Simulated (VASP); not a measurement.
The system is TiZn3.

```
Zn Ti
1.0
     3.88083    0.00000    0.00000
     0.00000    3.88083    0.00000
     0.00000    0.00000    3.88083
Zn Ti
3 1
Direct
  0.50000 0.00000 0.50000
  0.50000 0.50000 0.00000
  0.00000 0.50000 0.50000
  0.00000 0.00000 0.00000
```

The cell comes from a database or a generator and needn't be the stable form of this composition.

```yaml
Program: VASP 6.6.1
Task: relaxation of cell and atoms
Functional: PBE
Potentials_or_basis: VASP PAW PBE potentials, release 54 (Zn, Ti_sv)
Cutoff: 600 eV
k_mesh: 5 × 5 × 5
Occupations: fermi-dirac, width 0.05 eV
Spin: no spin polarisation
```

At the start: pressure 3.7 GPa; volume 14.61 Å³/atom.

Question: How do energy, volume and symmetry change on relaxing?

Answer: Over 3 steps the energy falls by 5.8 meV/atom and the volume is 15.12 Å³/atom (+3.5 %); space group Pm-3m (No. 221, to 0.05 Å).

The path:
```
step  energy change (eV)  largest force (eV/Å)  pressure (GPa)  volume (Å³)
   1              0.0000                0.0000            3.67        58.45
   2             -0.0193                0.0000           -1.28        61.32
   3             -0.0230                0.0000            0.02        60.49
```

Final structure:
```xyz
4
Lattice="3.9256 0.0000 0.0000 0.0000 3.9256 0.0000 0.0000 0.0000 3.9256" Properties=species:S:1:pos:R:3 pbc="T T T"
Zn    1.9628    0.0000    1.9628
Zn    1.9628    1.9628    0.0000
Zn    0.0000    1.9628    1.9628
Ti    0.0000    0.0000    0.0000
```

The PBE cell relaxation behind this (4 atoms in its input) took 3.2 min of wall time on one MPI rank of Intel Xeon Platinum 8175M (Skylake/Cascade Lake). Command: `mpirun -np 1 vasp_std > vasp.out`. The host was shared with other jobs, which can slow a run.
